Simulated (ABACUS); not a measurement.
# FeO (Wuestite) (Fm-3m) in ABACUS: further runs, part 2 of 2

ABACUS 3.10.1. The steps go on from the part before.

## 3. Equation of state, LDA, collinear spin, ferromagnetic start, 9.41 Å³/atom (volume scaled by 0.94)

INPUT reads:

```
INPUT_PARAMETERS
suffix              FeO
calculation         scf
basis_type          pw
pseudo_dir          ./
symmetry            1
dft_functional      pz
ecutwfc             40
pseudo_rcut         10
nspin               2
nbands              17
ks_solver           dav
smearing_method     fd
smearing_sigma      0.00367493
scf_thr             1e-08
scf_nmax            100
mixing_type         broyden
mixing_beta         0.4
cal_force           1
cal_stress          1
ecutrho             320
kpar                4
```

STRU reads:

```
ATOMIC_SPECIES
Fe 55.8450 fe_lda_v1.5.uspp.F.UPF
O 15.9990 o_lda_v1.2.uspp.F.UPF

LATTICE_CONSTANT
1.8897261246

LATTICE_VECTORS
0.0000000000 2.1113998987 2.1113998987
2.1113998987 0.0000000000 2.1113998987
2.1113998987 2.1113998987 0.0000000000

ATOMIC_POSITIONS
Cartesian

Fe
0.0
1
0.0000000000 0.0000000000 0.0000000000 1 1 1 mag 3

O
0.0
1
2.1113998987 2.1113998987 2.1113998987 1 1 1 mag 0
```

KPT reads:

```
K_POINTS
0
Gamma
9 9 9 0 0 0
```

Potentials or basis: GBRV ultrasoft 1.5 LDA, plane waves.

Launch:

```console
$ OMP_NUM_THREADS=1 mpirun -np 4 abacus > log
```

running log:

```text
ABACUS v3.10.1

               Atomic-orbital Based Ab-initio Computation at UStc

 ------------------------------------------------------------------------------------

 READING GENERAL INFORMATION
                           global_out_dir = OUT.FeO/
                           global_in_card = INPUT
                               pseudo_dir = ./
                              orbital_dir =
                                    DSIZE = 4
                                    GSIZE = 1

 READING UNITCELL INFORMATION
                                    ntype = 2
                  lattice constant (Bohr) = 1.88973
              lattice constant (Angstrom) = 1

 READING ATOM TYPE 1
                               atom label = Fe
                      L=0, number of zeta = 1
                      L=1, number of zeta = 1
                      L=2, number of zeta = 1
             number of atom for this type = 1
               magnetization of element 1 = 3

 READING ATOM TYPE 2
                               atom label = O
                      L=0, number of zeta = 1
                      L=1, number of zeta = 1
                      L=2, number of zeta = 1
             number of atom for this type = 1
               magnetization of element 2 = 0
[... 431 lines left out ...]
 E_KohnSham     -282.5692036693      -3844.5512492248
 E_KS(sigma->0) -282.5687978684      -3844.5457280198
 E_Harris       -282.5697310757      -3844.5584249571
 E_band         -18.4672501037       -251.2598278012
 E_one_elec     -130.6219177533      -1777.2023651321
 E_Hartree      78.2097172992        1064.0977942387
 E_xc           -36.1685938586       -492.0989651244
 E_Ewald        -193.9875977548      -2639.3366707972
 E_entropy(-TS) -0.0008116019        -0.0110424099
 E_descf        0.0000000000         0.0000000000
 E_exx          0.0000000000         0.0000000000
 E_Fermi        1.1162942295         15.1879621662
----------------------------------------------------------

 charge density convergence is achieved
 final etot is -3844.5512492 eV
 EFERMI = 15.187962166 eV

 STATE ENERGY(eV) AND OCCUPATIONS    NSPIN == 2
SPIN UP :
 1/9 kpoint (Cartesian) = 0.0000 0.0000 0.0000 (537 pws)
       1       -73.8573     0.00137174
       2       -40.2569     0.00137174
       3       -40.2569     0.00137174
       4       -40.2569     0.00137174
       5       -5.84711     0.00137174
       6        11.0548     0.00137174
[... 9 lines left out ...]
      16        32.5327        0.00000
[... 82 lines left out ...]
       4       -40.2601     0.00823045
       5       -5.66217     0.00823045
       6        9.29960     0.00823045
[... 9 lines left out ...]
      16        31.5176        0.00000
      17        31.5176        0.00000

[... levels at 12 further k points ...]

------------------------------------------------------------------------------------------
 TOTAL-FORCE (eV/Angstrom)
------------------------------------------------------------------------------------------
                       Fe1         0.0000000000         0.0000000000         0.0000000000
                        O1         0.0000000000         0.0000000000         0.0000000000
------------------------------------------------------------------------------------------

----------------------------------------------------------------
 TOTAL-STRESS (KBAR)
----------------------------------------------------------------
       -43.2164382477         0.0000000000        -0.0000000000
         0.0000000000       -43.2164382477        -0.0000000000
         0.0000000000        -0.0000000000       -43.2164382477
----------------------------------------------------------------
 TOTAL-PRESSURE: -43.216438 KBAR

 --------------------------------------------
 !FINAL_ETOT_IS -3844.5512492247867158 eV
 --------------------------------------------
```

stdout:

```text
ABACUS
v3.10.1

               Atomic-orbital Based Ab-initio Computation at UStc

[... 39 lines left out ...]
----------------------------------------------------------------
 TOTAL-STRESS (KBAR)
----------------------------------------------------------------
       -43.2164382477         0.0000000000        -0.0000000000
         0.0000000000       -43.2164382477        -0.0000000000
         0.0000000000        -0.0000000000       -43.2164382477
----------------------------------------------------------------
 TOTAL-PRESSURE: -43.216438 KBAR
```

Hardware: 4 MPI ranks of Intel Xeon Platinum 8488C (Sapphire Rapids), shared host.

What came out:

```
Free energy            : -3844.5512 eV
Pressure               : -4.3 GPa
Band gap on the k mesh : none (metal or under the smearing width)
Net moment             : 3.98 μB per cell
Absolute moment        : 3.98 μB per cell
```

Caveat: a cell with one magnetic atom can't hold antiferromagnetic order, which such compounds often take; semilocal functionals often make such compounds metallic where correlation or magnetic order opens a gap, which also shifts bond lengths.

## 4. Equation of state, LDA, collinear spin, ferromagnetic start, 9.61 Å³/atom (volume scaled by 0.96)

INPUT is that of step 3.

STRU reads:

```
ATOMIC_SPECIES
Fe 55.8450 fe_lda_v1.5.uspp.F.UPF
O 15.9990 o_lda_v1.2.uspp.F.UPF

LATTICE_CONSTANT
1.8897261246

LATTICE_VECTORS
0.0000000000 2.1262694020 2.1262694020
2.1262694020 0.0000000000 2.1262694020
2.1262694020 2.1262694020 0.0000000000

ATOMIC_POSITIONS
Cartesian

Fe
0.0
1
0.0000000000 0.0000000000 0.0000000000 1 1 1 mag 3

O
0.0
1
2.1262694020 2.1262694020 2.1262694020 1 1 1 mag 0
```

KPT is that of step 3.

Launch:

```console
$ OMP_NUM_THREADS=1 mpirun -np 4 abacus > log
```

The run converged. Its results:

```yaml
Free_energy: -3844.5359 eV
Pressure: -8.3 GPa
Band_gap_on_the_k_mesh: none (metal or under the smearing width)
Net_moment: 4.00 μB per cell
Absolute_moment: 4.00 μB per cell
```

Caveat: a cell with one magnetic atom can't hold antiferromagnetic order, which such compounds often take; semilocal functionals often make such compounds metallic where correlation or magnetic order opens a gap, which also shifts bond lengths.

## 5. Equation of state, LDA, collinear spin, ferromagnetic start, 9.81 Å³/atom (volume scaled by 0.98)

INPUT is that of step 4.

STRU reads:

```
ATOMIC_SPECIES
Fe 55.8450 fe_lda_v1.5.uspp.F.UPF
O 15.9990 o_lda_v1.2.uspp.F.UPF

LATTICE_CONSTANT
1.8897261246

LATTICE_VECTORS
0.0000000000 2.1409337923 2.1409337923
2.1409337923 0.0000000000 2.1409337923
2.1409337923 2.1409337923 0.0000000000

ATOMIC_POSITIONS
Cartesian

Fe
0.0
1
0.0000000000 0.0000000000 0.0000000000 1 1 1 mag 3

O
0.0
1
2.1409337923 2.1409337923 2.1409337923 1 1 1 mag 0
```

KPT is that of step 4.

Launch:

```console
$ OMP_NUM_THREADS=1 mpirun -np 4 abacus > log
```

The run converged. Its results:

| Item | Value |
| --- | --- |
| Free energy | -3844.5108 eV |
| Pressure | -11.9 GPa |
| Band gap on the k mesh | none (metal or under the smearing width) |
| Net moment | 4.00 μB per cell |
| Absolute moment | 4.01 μB per cell |

Caveat: a cell with one magnetic atom can't hold antiferromagnetic order, which such compounds often take; semilocal functionals often make such compounds metallic where correlation or magnetic order opens a gap, which also shifts bond lengths.

## 6. Equation of state, LDA, collinear spin, ferromagnetic start, 10.01 Å³/atom

INPUT is that of step 5.

STRU reads:

```
ATOMIC_SPECIES
Fe 55.8450 fe_lda_v1.5.uspp.F.UPF
O 15.9990 o_lda_v1.2.uspp.F.UPF

LATTICE_CONSTANT
1.8897261246

LATTICE_VECTORS
0.0000000000 2.1554000000 2.1554000000
2.1554000000 0.0000000000 2.1554000000
2.1554000000 2.1554000000 0.0000000000

ATOMIC_POSITIONS
Cartesian

Fe
0.0
1
0.0000000000 0.0000000000 0.0000000000 1 1 1 mag 3

O
0.0
1
2.1554000000 2.1554000000 2.1554000000 1 1 1 mag 0
```

KPT is that of step 5.

Potentials or basis: GBRV ultrasoft 1.5 LDA, plane waves.

Launch:

```console
$ OMP_NUM_THREADS=1 mpirun -np 4 abacus > log
```

Results (log left out):

```
Free energy            : -3844.4766 eV
Pressure               : -15.3 GPa
Band gap on the k mesh : none (metal or under the smearing width)
Net moment             : 4.00 μB per cell
Absolute moment        : 4.01 μB per cell
```

Caveat: a cell with one magnetic atom can't hold antiferromagnetic order, which such compounds often take; semilocal functionals often make such compounds metallic where correlation or magnetic order opens a gap, which also shifts bond lengths.

## 7. Equation of state, LDA, collinear spin, ferromagnetic start, 10.21 Å³/atom (volume scaled by 1.02)

INPUT is that of step 6.

STRU reads:

```
ATOMIC_SPECIES
Fe 55.8450 fe_lda_v1.5.uspp.F.UPF
O 15.9990 o_lda_v1.2.uspp.F.UPF

LATTICE_CONSTANT
1.8897261246

LATTICE_VECTORS
0.0000000000 2.1696745882 2.1696745882
2.1696745882 0.0000000000 2.1696745882
2.1696745882 2.1696745882 0.0000000000

ATOMIC_POSITIONS
Cartesian

Fe
0.0
1
0.0000000000 0.0000000000 0.0000000000 1 1 1 mag 3

O
0.0
1
2.1696745882 2.1696745882 2.1696745882 1 1 1 mag 0
```

KPT is that of step 6.

Launch:

```console
$ OMP_NUM_THREADS=1 mpirun -np 4 abacus > log
```

It converged, with:

```
Free energy            : -3844.4347 eV
Pressure               : -18.3 GPa
Band gap on the k mesh : none (metal or under the smearing width)
Net moment             : 4.00 μB per cell
Absolute moment        : 4.01 μB per cell
```

Caveat: a cell with one magnetic atom can't hold antiferromagnetic order, which such compounds often take; semilocal functionals often make such compounds metallic where correlation or magnetic order opens a gap, which also shifts bond lengths.

## 8. Equation of state, LDA, collinear spin, ferromagnetic start, 10.41 Å³/atom (volume scaled by 1.04)

INPUT is that of step 7.

STRU reads:

```
ATOMIC_SPECIES
Fe 55.8450 fe_lda_v1.5.uspp.F.UPF
O 15.9990 o_lda_v1.2.uspp.F.UPF

LATTICE_CONSTANT
1.8897261246

LATTICE_VECTORS
0.0000000000 2.1837637790 2.1837637790
2.1837637790 0.0000000000 2.1837637790
2.1837637790 2.1837637790 0.0000000000

ATOMIC_POSITIONS
Cartesian

Fe
0.0
1
0.0000000000 0.0000000000 0.0000000000 1 1 1 mag 3

O
0.0
1
2.1837637790 2.1837637790 2.1837637790 1 1 1 mag 0
```

KPT is that of step 7.

Launch:

```console
$ OMP_NUM_THREADS=1 mpirun -np 4 abacus > log
```

Hardware: 4 MPI ranks of Intel Xeon Platinum 8488C (Sapphire Rapids), shared host.

It converged, with:

| Item | Value |
| --- | --- |
| Free energy | -3844.3857 eV |
| Pressure | -20.9 GPa |
| Band gap on the k mesh | none (metal or under the smearing width) |
| Net moment | 4.00 μB per cell |
| Absolute moment | 4.01 μB per cell |

Caveat: a cell with one magnetic atom can't hold antiferromagnetic order, which such compounds often take; semilocal functionals often make such compounds metallic where correlation or magnetic order opens a gap, which also shifts bond lengths.

## 9. Equation of state, LDA, collinear spin, ferromagnetic start, 10.61 Å³/atom (volume scaled by 1.06)

INPUT is that of step 8.

STRU reads:

```
ATOMIC_SPECIES
Fe 55.8450 fe_lda_v1.5.uspp.F.UPF
O 15.9990 o_lda_v1.2.uspp.F.UPF

LATTICE_CONSTANT
1.8897261246

LATTICE_VECTORS
0.0000000000 2.1976734774 2.1976734774
2.1976734774 0.0000000000 2.1976734774
2.1976734774 2.1976734774 0.0000000000

ATOMIC_POSITIONS
Cartesian

Fe
0.0
1
0.0000000000 0.0000000000 0.0000000000 1 1 1 mag 3

O
0.0
1
2.1976734774 2.1976734774 2.1976734774 1 1 1 mag 0
```

KPT is that of step 8.

Potentials or basis: GBRV ultrasoft 1.5 LDA, plane waves.

Launch:

```console
$ OMP_NUM_THREADS=1 mpirun -np 4 abacus > log
```

Hardware: 4 MPI ranks of Intel Xeon Platinum 8488C (Sapphire Rapids), shared host.

The run converged. Its results:

* Free energy: -3844.3305 eV
* Pressure: -23.3 GPa
* Band gap on the k mesh: none (metal or under the smearing width)
* Net moment: 4.00 μB per cell
* Absolute moment: 4.01 μB per cell

Caveat: a cell with one magnetic atom can't hold antiferromagnetic order, which such compounds often take; semilocal functionals often make such compounds metallic where correlation or magnetic order opens a gap, which also shifts bond lengths.

## 10. Equation of state, LDA, collinear spin, ferromagnetic start

This step only gathers the single runs of the series.

Results:

| Item | Value |
| --- | --- |
| Equilibrium volume | 9.24 Å³/atom (rough: see the caveat) |
| Bulk modulus | 227 GPa (rough) |

Energy against volume, from the lowest point:
```csv
volume (Å³/atom),energy (meV/atom)
9.413,0.00
9.613,7.65
9.813,20.23
10.013,37.31
10.214,58.28
10.414,82.76
10.614,110.39
```

Caveat: the minimum lies near or beyond the end of the volumes run.
